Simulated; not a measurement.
# CuO (P1): further runs

The runs below take CuO through single point, relaxation of cell and atoms, with PBE, PBEsol+U.

All numbers are computed with an electronic-structure code; they aren't measurements. Logs are shortened: lines on timing, memory, paths and dates and some standing lists are left out, and cuts for length are marked.

## 1. The structure

The typed cell holds 4 atoms: a = 2.993 Å, b = 2.993 Å, c = 5.184 Å, α = 73.22°, β = 73.22°, γ = 60.00°.

The cell comes from a database or a generator and needn't be the stable form of this composition.

## 2. Single point, PBE

The input, input.yaml:

```yaml
crystal:
  lattice:
    - [0.0, -2.11656, -2.11656]
    - [-2.11656, 0.0, -2.11656]
    - [2.11656, 2.11656, -4.23312]
  atoms:
    - { symbol: Cu, position: [0.50388754, 0.47698801, 0.4880064] }
    - { symbol: Cu, position: [0.00388754, 0.97698801, 0.9880064] }
    - { symbol: O, position: [0.74611246, 0.77301199, 0.7619936] }
    - { symbol: O, position: [0.24611246, 0.27301199, 0.2619936] }
hamiltonian:
  xc: pbe
  pseudopotentials: { kind: paw }
kpoints:
  mp_grid: { grid: [8, 8, 4] }
scf:
  occupations: { method: fermi_dirac, width: 0.05 }
output:
  forces: true
  stress: true
  eigenvalues: true
```

Potentials or basis: built-in PAW.

Launch:

```sh
> dft run input.yaml --threads 2 --pin off --max-ram 5632MiB --backend cpu --events-out ev --progress --plain --runs-dir out
```

The program printed:

```text
Warning: RAYON_NUM_THREADS=2 ignored (pool sized by the plan → 2); use --threads N
Engine: dft, aarch64-unknown-linux-gnu
Pseudopotentials: kind: paw
Pseudopotential: Cu, paw, valence charge 19, recommended cutoff 420 eV (normal), Cu.paw
Pseudopotential: O, paw, valence charge 6, recommended cutoff 420 eV (normal), O.paw
Functional definition: PBE
  parameter kappa = 0.804
  parameter beta = 0.06672455060314922
  exchange = pbe_x(kappa = kappa, mu = beta*pi^2/3)
  correlation = pbe_c(beta = beta)
Crystal: 4 atoms, lattice volume = 37.927 Å³
Basis set: ecut = 420 eV, 707 PW (Γ), exchange–correlation on 48×48×72 points (8 copies of the dense FFT grid, shifted against one another)
Bands: 30, of which v1, the nominal top of the filled ones, is band 25 counted from 1 (24 counted from 0)
Symmetry: 2 space group operations
Space group: P1 (ITA 1), of the structure as read, at distance tolerance 3.4e-5 Å
k-points: 132 of 256 (time reversal used)
Non-local potential: Cu, projectors of the file, l = 0: 3, l = 1: 2, l = 2: 3, l = 3: 1
Non-local potential: O, projectors of the file, l = 0: 2, l = 1: 2, l = 2: 1
PAW form: soft (Blöchl's): semilocal exchange-correlation on the pseudo side does not see the compensation charge
PAW one-centre angular grid: Cu, 590 points (default); XC on 64 Gauss nodes
PAW one-centre angular grid: O, 110 points (default); XC on 64 Gauss nodes
Initial density: superposition of atomic densities (neutral atoms: chi_scale 0, normalization atom), corrected by the library's trained network
Initial wavefunctions: pseudopotential atomic-orbital guess
Functional: x = pbe(κ = 0.804, μ = 0.2195149727645171), c = pbe(β = 0.06672455060314922)
SCF iter   1: F=—  HF=-14381.632737 eV  |F-HF|=—  |Δ(HF+E_count)|=         —  Δρ=2.54e-3  dr2=9.96e-4  ethr=1.77e-3  ⟨swp⟩=5.3  Hψ=13221  notcnv=0
preconditioner: auto → Kerker (q_TF=auto, 2.857 Å⁻¹)  [metal: Δε(μ)=0.047 eV  Ē_g=11.518 eV  σ=0.050 eV  W_gap=0.23  n_scr=16 (ndim 8)  ℏωp=35.2 eV  f_vac=0.000  D(μ)=2.84/eV (n_scr^D=28)]
SCF iter   2: F=—  HF=-14381.633221 eV  |F-HF|=—  |Δ(HF+E_count)|=   4.84e-4  Δρ=1.23e-3  dr2=2.46e-4  ethr=1.99e-6  ⟨swp⟩=2.0  Hψ=7446  notcnv=0
SCF iter   3: F=—  HF=-14381.633291 eV  |F-HF|=—  |Δ(HF+E_count)|=   6.93e-5  Δρ=2.51e-4  dr2=1.95e-5  ethr=4.93e-7  ⟨swp⟩=2.1  Hψ=6109  notcnv=0
SCF iter   4: F=—  HF=-14381.633305 eV  |F-HF|=—  |Δ(HF+E_count)|=   1.41e-5  Δρ=1.06e-4  dr2=2.38e-6  ethr=3.89e-8  ⟨swp⟩=2.6  Hψ=6102  notcnv=0
SCF iter   5: F=—  HF=-14381.633305 eV  |F-HF|=—  |Δ(HF+E_count)|=   1.69e-7  Δρ=4.49e-5  dr2=4.11e-7  ethr=4.76e-9  ⟨swp⟩=2.6  Hψ=7475  notcnv=0
SCF iter   6: F=-14381.633305 eV  HF=-14381.633305 eV  |F-HF|=1.75e-8  |Δ(HF+E_count)|=   1.14e-7  Δρ=1.11e-5  dr2=4.21e-8  ethr=2.00e-10  ⟨swp⟩=5.3  Hψ=16700  notcnv=0
SCF 1 converged in 6 iterations: F = -14381.633305 eV  dr2 = 4.21e-8
SCF converged after 6 iterations
Free energy (F): -14381.633305 eV
Harris-Foulkes:  -14381.633305 eV  (|F-HF|=1.75e-8)
Internal energy: -14381.608482 eV  (E = F + TS)
E sigma→0 (E₀):  -14381.620894 eV
Entropy (-TS):   -0.024822 eV (-6.206 meV/atom)
Fermi energy:    13.237806 eV
--- Per-component energies (eV) ---
  E_band       = -787.833875
  E_kinetic    = 942.229501
  E_local      = -9218.735721  (includes V_loc(G=0)·N_el)
  E_nonlocal   = 886.718150
  E_hartree    = 3999.278314
  E_xc         = -323.194169
  E_vxc        = -414.925148  (∫ρ·V_xc dr)
  E_paw        = -3645.679462  (= ΣΔE_a)
  E_vpaw       = -981.663896  (= ΣTr[D̂ρ^β])
  E_aug_tail   = 0.005194  (compensation charges beyond the density's cutoff)
  E_ewald      = -7022.230289
  E_smearing   = -0.024822  (= −TS)
  E_closure    = 0.000000  (closes the sum)
  Σ components = -14381.633305   (vs F -14381.633305, Δ=0.00e0)
--- Forces (eV/Å), atoms counted from 1 ---
  atom   1  Cu    -0.23407040     0.31831383    -1.17147733
  atom   2  Cu    -0.23407040     0.31831383    -1.17147733
  atom   3  O      0.23407211    -0.31830904     1.17145722
  atom   4  O      0.23407211    -0.31830904     1.17145722
  max |Σ_I F_I| component: 4.02e-5 eV/Å
--- Stress (GPa, compression-positive) ---
        2.709936       0.188098      -0.714416
        0.188098       2.921138       1.127292
       -0.714418       1.127296      11.023365
  P = ⅓ Tr σ = 5.5515 GPa (55.515 kbar)
--- Band table (eV; the first three rows and the last of 132) ---
  k-point 0: bands = ["-98.9688", "-98.9677", "-56.3832", "-56.3761", "-56.3517", "-56.3411", "-56.3330", "-56.3300", "-6.4555", "-5.1855", "5.6523", "8.1313", "8.3036", "9.6864", "9.9558", "9.9970", "10.7197", "10.9189", "11.3055", "11.3381", "11.5790", "11.6463", "11.7619", "12.0454", "13.7421", "13.8974", "14.5491", "19.0498", "22.6104", "26.9982"]
  k-point 1: bands = ["-98.9687", "-98.9678", "-56.3820", "-56.3771", "-56.3503", "-56.3427", "-56.3326", "-56.3306", "-6.2935", "-5.4010", "6.1649", "8.3097", "8.4936", "8.9171", "9.5014", "9.8219", "10.7680", "10.8669", "11.2018", "11.2048", "11.2400", "11.6043", "12.2341", "12.4747", "13.5795", "13.6885", "15.6072", "18.6250", "23.2426", "27.5569"]
  k-point 2: bands = ["-98.9683", "-98.9683", "-56.3794", "-56.3794", "-56.3466", "-56.3466", "-56.3316", "-56.3316", "-5.8733", "-5.8733", "7.4599", "7.4599", "8.8110", "8.8110", "9.0437", "9.0437", "10.9695", "10.9695", "11.0198", "11.0198", "11.3220", "11.3220", "13.0320", "13.0320", "13.1590", "13.1590", "17.3342", "17.3342", "25.1874", "25.1874"]
  k-point 131: bands = ["-98.9675", "-98.9675", "-56.3875", "-56.3875", "-56.3483", "-56.3483", "-56.3357", "-56.3357", "-5.1342", "-5.1342", "6.6280", "6.6280", "8.0337", "8.0337", "8.7434", "8.7434", "10.8765", "10.8765", "11.4015", "11.4015", "11.6216", "11.6216", "12.4779", "12.4779", "12.7689", "12.7689", "20.2796", "20.2796", "22.8353", "22.8353"]
```

It took 6.2 s on 2 threads of Arm Neoverse V1, shared host; peak memory 0.37 GiB.

Results:

```yaml
Free_energy: -14381.6333 eV
Pressure: 5.6 GPa
Largest_force: 1.236 eV/Å
Band_gap_on_the_k_mesh: none (metal or under the smearing width)
```

Forces in eV/Å, atoms in the order of the input:
```
Cu  -0.234  0.318 -1.171
Cu  -0.234  0.318 -1.171
O    0.234 -0.318  1.171
O    0.234 -0.318  1.171
```

Caveat: the pressure holds a Pulay correction of +0.8 GPa for the finite cutoff; the run has no spin polarisation; semilocal functionals often make such compounds metallic where correlation or magnetic order opens a gap, which also shifts bond lengths; forces of over 1 eV/Å show positions far from the minimum, so gaps and moduli don't describe the material at rest. With open d or f shells a metallic result of PBE can be an artefact of self-interaction; +U or a hybrid may open a gap.

## 3. Relaxation of cell and atoms, PBEsol+U

Changes to input.yaml since step 2:

```diff
@@ -11,6 +11,7 @@
 hamiltonian:
-  xc: pbe
+  xc: pbesol
   pseudopotentials: { kind: paw }
+  hubbard: { sites: [{ species: Cu, l: d, u_eff: 5.3 }] }
 kpoints:
-  mp_grid: { grid: [8, 8, 4] }
+  mp_grid: { grid: [10, 10, 6] }
 scf:
@@ -21 +22,5 @@
   eigenvalues: true
+relax:
+  f_tol: 0.01
+  max_steps: 40
+  cell: { stress_tol: 0.05 }
```

Potentials or basis: built-in PAW.

Launch:

```sh
> dft run input.yaml --threads 2 --pin off --max-ram 5632MiB --backend cpu --events-out ev --progress --plain --runs-dir out
```

It took 2.8 min on 2 threads of Arm Neoverse V1, shared host; peak memory 0.72 GiB.

The run converged. Its results:

```yaml
Free_energy: -14293.6291 eV
Relaxed_volume: 9.22 Å³/atom
Relaxed_cell: a = 2.964 Å, b = 2.964 Å, c = 5.134 Å, α = 73.32°, β = 73.33°, γ = 60.09°
Space_group_after_relaxing_to_0.05_Å: Fm-3m (No. 225)
Energy_gained_by_relaxing: 65.3 meV/atom
Ionic_steps: 8
Pressure_after_relaxing: 0.0 GPa
Band_gap_on_the_k_mesh: none (metal or under the smearing width)
```

The path:
```csv
step,energy change (eV),largest force (eV/Å),volume (Å³)
1,0.0000,1.2668,37.93
2,-0.0941,1.0537,37.49
3,-0.2651,0.0074,36.99
4,-0.2660,0.0000,36.92
5,-0.2662,0.0000,36.92
6,-0.2613,0.0000,36.92
7,-0.2615,0.0000,36.89
8,-0.2613,0.0000,36.89
```

Final structure:
```
CELL_PARAMETERS angstrom
0.00066 -2.09823 -2.09365
-2.09785 0.00058 -2.09357
2.09924 2.09937 -4.18911
ATOMIC_POSITIONS crystal
Cu 0.50000 0.50000 0.50000
Cu 0.00000 0.00000 0.00000
O 0.75000 0.75000 0.75000
O 0.25000 0.25000 0.25000
```

Levels at points of the mesh, in eV from the Fermi level:
| k point | band 23 | band 24 | band 25 | band 26 | band 27 | band 28 |
| --- | --- | --- | --- | --- | --- | --- |
| (0.00, 0.00, 0.00) | -1.95 | -1.95 | 0.82 | 0.84 | 2.24 | 6.43 |
| (0.00, 0.00, -0.50) | -0.20 | -0.20 | -0.19 | -0.19 | 4.98 | 4.98 |
| (0.00, -0.50, 0.00) | -0.75 | -0.75 | -0.52 | -0.52 | 8.08 | 8.08 |
| (0.00, -0.50, -0.50) | -2.17 | -1.97 | 0.82 | 0.84 | 6.43 | 6.58 |
| (-0.50, 0.00, 0.00) | -0.75 | -0.75 | -0.52 | -0.52 | 8.08 | 8.08 |
| (-0.50, 0.00, -0.50) | -2.17 | -1.97 | 0.82 | 0.84 | 6.43 | 6.58 |
| (-0.50, -0.50, 0.00) | -2.17 | -1.96 | 0.82 | 0.84 | 6.43 | 6.58 |
| (-0.50, -0.50, -0.50) | -0.74 | -0.74 | -0.53 | -0.53 | 8.08 | 8.08 |

Eigenvalues of the final occupation matrices:
| site | spin | trace | eigenvalues |
| --- | --- | --- | --- |
| site 1 | 1 | 4.78 | 0.89 0.89 1.00 1.00 1.00 |
| site 2 | 1 | 4.78 | 0.89 0.89 1.00 1.00 1.00 |

Caveat: the plane-wave basis is chosen anew once the cell has moved, so the energies of steps on either side of that aren't comparable; the pressure holds a Pulay correction of +0.9 GPa for the finite cutoff; the run has no spin polarisation; U without spin polarisation on a metal has little footing; the PAW data sets come from PBE, with cores solved anew for the run's functional, which leaves a small shift of forces and pressure.
